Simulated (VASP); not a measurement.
The system is CuO (Tenorite).

```
CELL_PARAMETERS angstrom
2.34185 -1.71130 0.00000
2.34185 1.71130 0.00000
-0.85003 0.00000 5.05787
ATOMIC_POSITIONS crystal
Cu 0.50000 0.00000 0.50000
Cu 0.00000 0.50000 0.00000
O 0.41840 0.58160 0.75000
O 0.58160 0.41840 0.25000
```

Program: VASP 6.6.1. Alike in all runs: potentials or basis VASP PAW PBE potentials, release 64 (Cu, O); no spin polarisation; cell as given; k mesh 10 × 10 × 5.

Question: Order these runs on this cell by their pressure, lowest first.
A. level revTPSS; cutoff (eV) 520; smearing fermi-dirac 0.05 eV
B. level PBE; cutoff (eV) 520; smearing gaussian 0.022 eV
C. level MS2; cutoff (eV) 520; smearing fermi-dirac 0.05 eV
D. level RPBE; cutoff (eV) 500; smearing gaussian 0.1 eV

Answer: C (-1.1 GPa), A (1.9 GPa), B (6.3 GPa), D (11.8 GPa).

Caveats: the run has no spin polarisation; the PAW data sets were made with another functional, which shifts forces and pressure a little (some runs).

Not every run made on this cell is shown here.

Wall-clock times with 4 atoms in the input: PBE single point, 97 s; RPBE single point, 3.3 min; MS2 band structure, 4.8 min; revTPSS band structure, 4.9 min. They ran on one MPI rank of various AMD EPYC and Intel Xeon processors. Each time covers all that its run computed. The hosts were shared with other jobs, which can slow a run.
